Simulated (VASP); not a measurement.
Crystal: ScF3.

```
CELL_PARAMETERS angstrom
4.01245 0.00000 0.00000
0.00000 4.01245 0.00000
0.00000 0.00000 4.01245
ATOMIC_POSITIONS crystal
Sc 0.00000 0.00000 0.00000
F 0.00000 0.00000 0.50000
F 0.00000 0.50000 0.00000
F 0.50000 0.00000 0.00000
```

* Program: VASP 6.6.1
* Task: relaxation of cell and atoms
* Functional: PBE
* Dispersion: D3
* Potentials or basis: VASP PAW PBE potentials, release 64 (Sc_sv, F)
* Cutoff: 600 eV
* k mesh: 7 × 7 × 7
* Occupations: fermi-dirac, width 0.05 eV
* Spin: no spin polarisation

At the start: pressure 3.3 GPa; volume 16.15 Å³/atom.

Task: How do energy, volume and symmetry change on relaxing?

Result: Over 3 steps the energy falls by 5.5 meV/atom and the volume is 16.70 Å³/atom (+3.4 %); space group Pm-3m (No. 221, to 0.05 Å).

The path:
```tsv
step	energy change (eV)	largest force (eV/Å)	pressure (GPa)	volume (Å³)
1	0.0000	0.0000	3.29	64.60
2	-0.0184	0.0000	-1.21	67.75
3	-0.0221	0.0000	-0.03	66.81
```

Final structure:
```
Sc F
1.0
     4.05773    0.00000    0.00000
     0.00000    4.05773    0.00000
     0.00000    0.00000    4.05773
Sc F
1 3
Direct
  0.00000 0.00000 0.00000
  0.00000 0.00000 0.50000
  0.00000 0.50000 0.00000
  0.50000 0.00000 0.00000
```

Run time: the PBE+D3 cell relaxation behind this (4 atoms in its input) took 62 s of wall time on one MPI rank of Intel Xeon Platinum 8488C (Sapphire Rapids). Command: `mpirun -np 1 vasp_std > vasp.out`. The host was shared with other jobs, which can slow a run.
